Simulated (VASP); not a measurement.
The system is MgO2.

```
Mg O
1.0
     4.82861    0.00000    0.00000
     0.00000    4.82861    0.00000
     0.00000    0.00000    4.82861
Mg O
4 8
Direct
  0.00000 0.00000 0.00000
  0.50000 0.00000 0.50000
  0.50000 0.50000 0.00000
  0.00000 0.50000 0.50000
  0.58942 0.91058 0.08942
  0.91058 0.08942 0.58942
  0.08942 0.58942 0.91058
  0.41058 0.41058 0.41058
  0.58942 0.58942 0.58942
  0.91058 0.41058 0.08942
  0.08942 0.91058 0.41058
  0.41058 0.08942 0.91058
```

The cell is a database's computed one.

```yaml
Program: VASP 6.6.1
Task: relaxation of cell and atoms
Functional: revPBE
Dispersion: D3
Potentials_or_basis: VASP PAW PBE potentials, release 64 (Mg, O)
Cutoff: 600 eV
k_mesh: 6 × 6 × 6
Occupations: fermi-dirac, width 0.05 eV
Spin: no spin polarisation
```

At the start: pressure 6.0 GPa; volume 9.38 Å³/atom.

Task: How do energy, volume and symmetry change on relaxing?

Result: Over 5 steps the energy falls by 7.1 meV/atom and the volume is 9.78 Å³/atom (+4.3 %); space group Pa-3 (No. 205, to 0.05 Å).

The path:
| step | energy change (eV) | largest force (eV/Å) | pressure (GPa) | volume (Å³) |
| --- | --- | --- | --- | --- |
| 1 | 0.0000 | 0.2037 | 5.96 | 112.58 |
| 2 | -0.0566 | 0.5015 | -1.75 | 118.36 |
| 3 | -0.0740 | 0.2888 | 0.63 | 116.41 |
| 4 | -0.0829 | 0.1365 | -0.25 | 117.84 |
| 5 | -0.0852 | 0.0000 | 0.01 | 117.39 |

Final structure:
```cif
data_structure
_symmetry_space_group_name_H-M 'P 1'
_symmetry_Int_Tables_number 1
_cell_length_a 4.8964
_cell_length_b 4.8964
_cell_length_c 4.8964
_cell_angle_alpha 90.000
_cell_angle_beta 90.000
_cell_angle_gamma 90.000
_cell_volume 117.39
loop_
_atom_site_label
_atom_site_type_symbol
_atom_site_fract_x
_atom_site_fract_y
_atom_site_fract_z
_atom_site_occupancy
Mg1 Mg 0.00000 0.00000 0.00000 1
Mg2 Mg 0.50000 0.00000 0.50000 1
Mg3 Mg 0.50000 0.50000 0.00000 1
Mg4 Mg 0.00000 0.50000 0.50000 1
O1 O 0.58927 0.91073 0.08927 1
O2 O 0.91073 0.08927 0.58927 1
O3 O 0.08927 0.58927 0.91073 1
O4 O 0.41073 0.41073 0.41073 1
O5 O 0.58927 0.58927 0.58927 1
O6 O 0.91073 0.41073 0.08927 1
O7 O 0.08927 0.91073 0.41073 1
O8 O 0.41073 0.08927 0.91073 1
```

Caveat: the PAW data sets were made with another functional, which shifts forces and pressure a little.

The revPBE+D3 cell relaxation behind this (12 atoms in its input) needed 5.4 min on one MPI rank of Intel Xeon Platinum 8375C (Ice Lake). The command was `mpirun -np 1 vasp_std > vasp.out`. The host was shared with other jobs.
